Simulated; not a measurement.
# W2B: a workflow

**What was measured.** A cell as deposited of tetragonal W2B (space group I4/mcm), temperature not stated, from the Crystallography Open Database (1972, doi:10.1016/0022-5088(72)90028-8), has a, c = 5.568, 4.744 Å and 12.26 Å³/atom.

Computed with an electronic-structure code (plane waves, PAW, 500 eV cutoff): r²SCAN, scalar-relativistic, no spin polarisation, Γ-centred 8×8×8 mesh, 0.05 eV Gaussian smearing. The datasets are the program's generated set soft_2.

The chain of runs began from a cell as deposited in COD, expanded in volume.

Starting cell, 1 % over the database's volume:

```
B W
1.0
    -2.79325    2.79325    2.37988
     2.79325   -2.79325    2.37988
     2.79325    2.79325   -2.37988
B W
2 4
Direct
  0.25000 0.25000 0.00000
  0.75000 0.75000 0.00000
  0.66920 0.16920 0.83840
  0.16920 0.33080 0.50000
  0.33080 0.83080 0.16160
  0.83080 0.66920 0.50000
```

The first steps of the search for zero pressure:

```tsv
run	level	k-mesh	kind	V (Å³/atom)	P (GPa)	gap on the mesh (eV)
1	PBE, 420 eV	6×6×6	cell and atoms relaxed	12.43	-0.1	metal
2	r²SCAN	8×8×8	shape and atoms relaxed, volume fixed	12.43	-4.5	metal
```

Question: At which volume does r²SCAN reach zero pressure?

Answer: 12.27 Å³/atom, about 0.9 % under the start.

The steps that followed:

```tsv
run	level	k-mesh	kind	V (Å³/atom)	P (GPa)	E − E(final) (meV/atom)	gap on the mesh (eV)
3	r²SCAN	8×8×8	shape and atoms relaxed, volume fixed	12.06	6.2	4.0	metal
4	r²SCAN	8×8×8	shape and atoms relaxed, volume fixed	12.27	0.0	0.0	metal
```

The cell is relaxed to zero pressure at this level.

The final structure (symmetry read at 0.01 Å). The structure is tetragonal, space group I4/mcm (No. 140). Conventional cell: a = 5.566 Å, b = 5.566 Å, c = 4.751 Å, α = 90.00°, β = 90.00°, γ = 90.00°. B (site symmetry 422) has 2 B at 2.38 Å and 8 W at 2.38 Å as nearest neighbours. W (site symmetry m2m) is surrounded by 4 B at 2.38 Å and 3 W at 2.68 to 2.69 Å. (Shells end 15 % past the nearest neighbour.)

At the final geometry the gap, band path included, is zero (metallic). The equation of state gives B0 = 347 GPa and B0′ = 4.2. Against the elements' standard states, run alike and uncorrected, the formation energy is -0.27 eV/atom. The runs in the table took roughly 4 core-minutes.

**Against experiment.** r²SCAN gives 5.566, 4.751 Å and 12.27 Å³/atom, +0.1 % in volume (+0.0 % in length) from the database's cell. Agreement this close is partly luck: the calculation is for a static lattice, the crystal has zero-point motion and thermal expansion.

Spin–orbit coupling, which matters for such heavy elements, is left out.
